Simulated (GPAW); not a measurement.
# CuPd (R-3m) in GPAW: reference runs

Aim: a first look at CuPd with PBEsol, on the cell as given.

All numbers are computed with GPAW 26.7.0; they aren't measurements. Logs are shortened: lines on timing, memory, paths and dates and some standing lists are left out, and cuts for length are marked. The log counts tension as positive stress, the text compression.

## Step 1: Starting point

It takes space group R-3m (No. 166, trigonal). Conventional cell: a = 2.709 Å, b = 2.709 Å, c = 12.657 Å, α = 90.00°, β = 90.00°, γ = 120.00°. Around Pd (site symmetry -3m) lie 6 Cu at 2.63 Å and 6 Pd at 2.71 Å. Around Cu (site symmetry -3m) lie 6 Pd at 2.63 Å and 6 Cu at 2.71 Å.

The cell comes from a database or a generator and needn't be the stable form of this composition.

## Step 2: Single point, PBEsol

run.py

```python
from ase import Atoms
from ase.dft.bandgap import bandgap
from ase.io import write
from ase.units import GPa
from gpaw import GPAW, PW, setup_paths

setup_paths.insert(0, '.')

atoms = Atoms(['Pd', 'Cu'],
              cell=[[1.3545766024, 0.782065166, 4.2189548006],
                    [-1.3545766024, 0.782065166, 4.2189548006],
                    [0.0, -1.5641303321, 4.2189548006]],
              scaled_positions=[[0.5, 0.5, 0.5],
                                [0.0, 0.0, 0.0]],
              pbc=True)

calc = GPAW(mode=PW(600),
            xc='PBEsol',
            kpts={'size': (11, 11, 11), 'gamma': True},
            occupations={'name': 'fermi-dirac', 'width': 0.05},
            nbands=26,
            convergence={'density': 1e-05, 'energy': 1e-05},
            maxiter=150,
            txt='gpaw.txt')
atoms.calc = calc
energy = atoms.get_potential_energy()
forces = atoms.get_forces()
stress = atoms.get_stress()
calc.write('gs.gpw')
write('result.traj', atoms)
print(f'Energy: {energy:.6f} eV')
print('Forces (eV/A):')
print(forces.round(4))
print('Stress (GPa):', (stress / GPa).round(3))
print('Fermi level:', round(calc.get_fermi_level(), 4), 'eV')
print(f'Gap: {bandgap(calc)[0]:.4f} eV, direct: {bandgap(calc, direct=True)[0]:.4f} eV')
```

Potentials or basis: PAW data sets generated in the run's folder for this functional, pw.

Started as:

```
$ gpaw-setup -f PBEsol Cu Pd
$ OMP_NUM_THREADS=1 python run.py
```

gpaw.txt:

```text
__  _  _
 | _ |_)|_||  |
 |__||  | ||/\| - 26.7.0

Input parameters:
  mode=PW(ecut=600.0),
  convergence={'density': 1e-05, 'energy': 1e-05},
  kpts=MonkhorstPack(size=(11, 11, 11), gamma=True),
  maxiter=150,
  nbands=26,
  occupations=Occupations(name='fermi-dirac', width=0.05),
  xc=XC(name='PBEsol')

Diagonalizing LCAO Hamiltonian
Converting LCAO to pw mode

       Pd

       Cu

Atoms  # Å, Bohr magnetons
|   | symbol |        x |         y |        z |    initial magnetic moments |
|---|--------|----------|-----------|----------|-----------------------------|
| 0 |     Pd | 0.000000 | -0.000000 | 6.328432 | ( 0.0000,  0.0000,  0.0000) |
| 1 |     Cu | 0.000000 |  0.000000 | 0.000000 | ( 0.0000,  0.0000,  0.0000) |

Unit cell  # Å
| periodic |         x |         y |        z |  lengths |    angles |
|----------|-----------|-----------|----------|----------|-----------|
|      yes |  1.354577 |  0.782065 | 4.218955 | 4.499565 | 35.040895 |
|      yes | -1.354577 |  0.782065 | 4.218955 | 4.499565 | 35.040895 |
|      yes |  0.000000 | -1.564130 | 4.218955 | 4.499565 | 35.040895 |

Number of symmetries: 12
Symmetry operations  # r_c * U_cc + t_c -> r_c
|    | kind |            matrix            |
|----|------|------------------------------|
|  0 |  E   |  1, 0, 0,  0, 1, 0,  0, 0, 1 |
|  1 |  σ   |  1, 0, 0,  0, 0, 1,  0, 1, 0 |
|  2 |  σ   |  0, 1, 0,  1, 0, 0,  0, 0, 1 |
|  3 |  C3  |  0, 1, 0,  0, 0, 1,  1, 0, 0 |
|  4 |  C3  |  0, 0, 1,  1, 0, 0,  0, 1, 0 |
|  5 |  σ   |  0, 0, 1,  0, 1, 0,  1, 0, 0 |
|  6 |  C2  |  0, 0,-1,  0,-1, 0, -1, 0, 0 |
|  7 |  S6  |  0, 0,-1, -1, 0, 0,  0,-1, 0 |
|  8 |  S6  |  0,-1, 0,  0, 0,-1, -1, 0, 0 |
|  9 |  C2  |  0,-1, 0, -1, 0, 0,  0, 0,-1 |
| 10 |  C2  | -1, 0, 0,  0, 0,-1,  0,-1, 0 |
| 11 |  i   | -1, 0, 0,  0,-1, 0,  0, 0,-1 |

BZ-sampling:
  Number of BZ points: 1331
  Number of IBZ points: 146

  Monkhorst-Pack size: [11, 11, 11]
  Monkhorst-Pack shift: [0, 0, 0]

K-points  # in reciprocal-cell coordinates
|     |                                coordinates |     weight |
|-----|--------------------------------------------|------------|
|   0 | (  0.00000000,   0.00000000,   0.00000000) | 0.00075131 |
|   1 | (  0.09090909,   0.00000000,  -0.09090909) | 0.00450789 |
|   2 | (  0.09090909,   0.00000000,   0.00000000) | 0.00450789 |
|   3 | (  0.09090909,   0.09090909,  -0.09090909) | 0.00450789 |
|   4 | (  0.09090909,   0.09090909,   0.00000000) | 0.00450789 |
|   5 | (  0.09090909,   0.09090909,   0.09090909) | 0.00150263 |
|   6 | (  0.18181818,  -0.09090909,  -0.09090909) | 0.00450789 |
|   7 | (  0.18181818,   0.00000000,  -0.18181818) | 0.00450789 |
|   8 | (  0.18181818,   0.00000000,  -0.09090909) | 0.00901578 |
|   9 | (  0.18181818,   0.00000000,   0.00000000) | 0.00450789 |
| ... |                                            |            |
| 145 | (  0.45454545,   0.45454545,   0.45454545) | 0.00150263 |

Plane wave coefficients: 928
Cutoff: 600.0 eV

Spin-components: 1 (collinear spins)
Bands:           26
Projectors:      12
Spin-degeneracy: 2
Datatype:        complex128

Parallelization:
  kpt:    1
  domain: 1
  band:   1

Density:
  Valence electrons: 27.0
  Components: 1
  Grid points: [27 27 27]
  Charge: 0.0  # |e|

Potential:
  Grid points: [27 27 27]

species:
  Pd:
    name:    Palladium
    Z:       46.0
    valence: 16
    core:    30
    charge:  0.0  # [|e|]
    compensation charges:
      type: gauss
      rc: 0.38  # [Å]
      lmax: 2
    cutoffs:
      filter: 2.38  # [Å]
      core: 2.28  # [Å]
    projectors
    | kind |    occ | energy [eV] | rcut [Å] |
    |------|--------|-------------|----------|
    |   5s |  0.000 |      -3.290 |    1.228 |
    |   4p |  6.000 |     -51.151 |    1.360 |
    |   5p |  0.000 |      -0.235 |    1.360 |
    |   4d | 10.000 |      -4.049 |    1.228 |
    |    s |        |      23.922 |    1.228 |
    |    d |        |      23.162 |    1.228 |

    Using partial waves for Pd as LCAO basis

  Cu:
    name:    Copper
    Z:       29.0
    valence: 11
    core:    18
    charge:  0.0  # [|e|]
    compensation charges:
      type: gauss
      rc: 0.33  # [Å]
      lmax: 2
    cutoffs:
      filter: 2.06  # [Å]
      core: 2.43  # [Å]
    projectors
    | kind |    occ | energy [eV] | rcut [Å] |
    |------|--------|-------------|----------|
    |   4s |  1.000 |      -4.607 |    1.164 |
    |   4p |  0.000 |      -0.637 |    1.164 |
    |   3d | 10.000 |      -5.060 |    1.058 |
    |    s |        |      22.604 |    1.164 |
    |    p |        |      26.574 |    1.164 |
    |    d |        |      22.151 |    1.058 |

    Using partial waves for Cu as LCAO basis

Reference energy: -182145.080676  # eV

eigensolver:
  PPCG
  Converge bands: occupied
  niter=2

density mixing:
  MSR1-Mixer
  Pratt-step length: 0.05
  Maximum mixing coefficient: 0.75
  Old densities: 10
  SVD Regularization: 0.005
  Good broyden scale: 1.0
  Trust region scale: 1.0
  Backstep threshold: 4.0
  History deletion threshold: 6.0
  Fourier metric: weight=20.0, sigma=0.015

occupation numbers:
  Fermi-Dirac:
    width: 0.0500  # eV

poisson solver:
  ecut: 4800.0  # eV

xc functional:
  name: PBEsol with 2 nearest neighbor stencil

convergence criteria:
- Maximum integral of absolute [dens]ity change: 1e-05 electrons / valence electron
- Maximum [total energy] change in last 3 cyles: 1e-05 eV / valence electron
- Maximum integral of absolute [eigenst]ate change: 4e-08 eV^2 / valence electron
maximum number of iterations: 150

SCF iterations
|iter     | |      energy | eigst |  dens |
|---------|-|-------------|-------|-------|
|iter:   1| |  -11.373334 | -0.04 |       |
|iter:   2| |  -10.580451 | -2.37 | -0.91 |
|iter:   3| |   -9.306169 | -1.43 | -0.99 |
|iter:   4| |   -9.033110 | -2.52 | -1.45 |
|iter:   5| |   -9.019684 | -3.93 | -1.97 |
|iter:   6| |   -9.007958 | -3.57 | -2.13 |
|iter:   7| |   -9.007752 | -5.44 | -3.08 |
|iter:   8| |   -9.007745c| -5.67 | -3.32 |
|iter:   9| |   -9.007741c| -7.20 | -4.00 |
|iter:  10| |   -9.007741c| -7.49c| -4.46 |
|iter:  11| |   -9.007741c| -8.28c| -5.24c|

Converged in 11 steps
Energy contributions relative to reference atoms: (reference = -182145.080676)

Energy contributions:
  Kinetic:         -16.850747
  Coulomb:           9.400632
  Zero:             -0.097496
  External:          0.000000
  Xc:               -1.457068
  Entropy:          -0.006124
  Spinorbit:         0.000000
  ----------------------------
  Free energy:      -9.010803
  Extrapolated:     -9.007741

dipole moment: (0.000000, 0.000000, -27.476049)  # |e|*Ang

Fermi level: 8.418
Eigenvalues  # (at kpt = [0.000, 0.000, 0.000])
| band index |      eig [eV] | occ [0-2] |
|------------|---------------|-----------|
|          0 |       -41.408 |     2.000 |
|        ... |               |           |
|          6 |         5.433 |     2.000 |
|          7 |         5.900 |     2.000 |
|          8 |         5.900 |     2.000 |
|          9 |         6.108 |     2.000 |
|         10 |         6.920 |     2.000 |
|         11 |         6.920 |     2.000 |
[... 8 lines left out ...]
|         20 |        32.798 |     0.000 |
|         21 |        32.798 |     0.000 |
|        ... |               |           |
|         25 |        34.927 |     0.000 |

No gap
No difference between direct/indirect transitions

Forces  # eV/Ang
|        x |       y |       z |
|----------|---------|---------|
| -0.00000 | 0.00000 | 0.00000 |  # Pd   0
|  0.00000 | 0.00000 | 0.00000 |  # Cu   1

Stress tensor  # eV/Ang^3
|         x |        y |         z |
|-----------|----------|-----------|
|  0.021348 | 0.000000 | -0.000000 |
| -0.000000 | 0.021348 |  0.000000 |
| -0.000000 | 0.000000 |  0.013266 |

# Writing to gs.gpw (mode='')
```

Run time: 76 s. Hardware: 1 thread of AMD EPYC 9R45 (Zen 5), shared host; peak memory 0.24 GiB.

What came out:

* Free energy: -9.0108 eV
* Pressure: -3.0 GPa
* Band gap on the k mesh: none (metal or under the smearing width)

Stress tensor (GPa, compression positive):
```
-3.42  0.00  0.00
 0.00 -3.42  0.00
 0.00  0.00 -2.13
```

Caveat: with these Cu and Au data sets, volumes or pressures lay over 1.5 % or 2 GPa off other programs in two to four cells of ten; the program warned that so skewed a cell can give wrong results.
